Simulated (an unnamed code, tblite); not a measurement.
ZrSe₃: GFN1-xTB, run from Python

These are simulated results from tblite 0.8.0, not measurements. The cell began as a measured structure and was relaxed with r2SCAN+rVV10 in plane waves (unnamed code). All runs are without spin polarisation.

It is monoclinic, P2_1/m (No. 11); a = 5.457 Å, b = 3.764 Å, c = 9.480 Å, β = 97.6° in the conventional setting, 24.12 Å³ an atom. Around Zr lie 8 Se at 2.73–2.90 Å; around Se lie 4 Zr at 2.73–2.90 Å; around Se lie 1 Se at 2.35 Å and 2 Zr at 2.74 Å; around Se lie 1 Se at 2.35 Å and 2 Zr at 2.76 Å.

tblite solves periodic systems at the zone centre alone, so the script builds a cluster of 2×3×1 conventional cells (48 atoms), which folds in a coarse mesh of k points.

run.py reads:

```python
import json
from ase import Atoms
from ase.build import make_supercell
from ase.units import Bohr, GPa, Hartree
from tblite.interface import Calculator

atoms = Atoms(['Zr', 'Zr', 'Se', 'Se', 'Se', 'Se', 'Se', 'Se'],
              cell=[[5.45674, 0.0, -0.00482], [0.0, 3.76375, -0.0], [-1.248061, -0.0, 9.397326]],
              scaled_positions=[[0.285563, 0.25, 0.656298], [0.714437, 0.75, 0.343702], [0.763085, 0.25, 0.554752], [0.236915, 0.75, 0.445248], [0.45641, 0.25, 0.173431], [0.54359, 0.75, 0.826569], [0.884971, 0.25, 0.167759], [0.115029, 0.75, 0.832241]],
              pbc=True)
cluster = make_supercell(atoms, [[2, 0, 0], [0, 3, 0], [0, 0, 1]])
calc = Calculator('GFN1-xTB', cluster.numbers, cluster.positions / Bohr, lattice=cluster.cell[:] / Bohr, periodic=cluster.pbc)
calc.set('temperature', 0.02 / Hartree)
calc.set('max-iter', 150)
res = calc.singlepoint()
levels = res.get('orbital-energies') * Hartree
nv = round(res.get('orbital-occupations').sum() / 2)
cells = len(cluster) // len(atoms)
out = {'energy_per_cell': res.get('energy') * Hartree / cells, 'homo': levels[nv - 1], 'lumo': levels[nv],
       'stress': (-res.get('virial') * Hartree / cluster.get_volume() / GPa).tolist(), 'charges': res.get('charges')[:len(atoms)].tolist(), 'electrons': 2 * nv / cells}
json.dump(out, open('results.json', 'w'))
for key, value in out.items():
    print(key, value)
```

Command: `python run.py`.

What it printed:

```
------------------------------------------------------------
  cycle        total energy    energy error   density error
------------------------------------------------------------
      1     -136.3113532011  -1.3607589E+02   7.9494570E-01
      2     -97.26185455093   3.9049499E+01   1.9896879E+00
      3     -132.5138791410  -3.5252025E+01   6.4275128E-01
      4     -138.6740375276  -6.1601584E+00   2.7365445E-01
      5     -138.9584842946  -2.8444677E-01   2.3781025E-01
      6     -139.0218026913  -6.3318397E-02   2.1530432E-01
      7     -139.5225955783  -5.0079289E-01   1.1623427E-01
      8     -139.7123286160  -1.8973304E-01   3.5003059E-02
      9     -139.7242019460  -1.1873330E-02   2.1000547E-02
     10     -139.7286350199  -4.4330739E-03   1.1750523E-02
     11     -139.7304168694  -1.7818495E-03   3.4877714E-03
     12     -139.7305919553  -1.7508586E-04   1.6710569E-03
     13     -139.7306440149  -5.2059674E-05   4.9332994E-05
     14     -139.7306440916  -7.6708602E-08   1.7499547E-05
------------------------------------------------------------

energy_per_cell -633.710749301882
homo -6.397992873924178
lumo -5.7073925740330935
stress [[-0.40649557352650956, -1.3144906729063934e-05, 0.036279039420104055], [-1.3144906729060448e-05, -2.233214680229128, 5.820765570381487e-06], [0.03627903942010433, 5.820765570219249e-06, -4.25085371569108]]
charges [0.6894936701836667, 0.6896052821074428, -0.41504060538071563, -0.4150483746321204, -0.1369746689762563, -0.13695257156188606, -0.13753444707226667, -0.13755588074796665]
electrons 44.0
```

The cycle table is in hartree for the whole cluster, and the lines after it are in eV (the energy for one cell). The printed stress is in GPa and positive in compression, and the pressure is its mean diagonal.

GFN1-xTB gives a gap of 0.69 eV. On the same cell, plane-wave PBE (unnamed code, 6×8×4 k points and the special points) gives a gap of 0.39 eV and r2SCAN a gap of 0.66 eV; on shared hosts these took about 64 and 130 core-seconds on the 8-atom cell. Semilocal gaps usually lie below measured ones. xTB was fitted to molecules, so gaps, charges and pressures of solids can be far off, and the gap also depends on the size of the cluster.

The same script was run on cells scaled at fixed shape and fractional coordinates:

```tsv
volume (Å³/atom)	energy (meV/atom)	pressure (GPa, positive in compression)	gap (eV)
21.23	41.0	8.10	0.61
22.67	-2.7	1.96	0.66
24.12	0.0	-2.30	0.69
25.57	35.2	-5.33	0.71
27.02	93.7	-7.52	0.71
```

A Birch-Murnaghan fit puts the minimum at 23.28 Å³/atom, 3.5 % below the given cell, with a bulk modulus of 70.4 GPa at fixed shape.

xTB was fitted mostly to molecules, and a small cluster samples few k points, so gaps, pressures and kinks along a curve can be far from a solid's.

The runs are scalar-relativistic, without spin-orbit coupling.
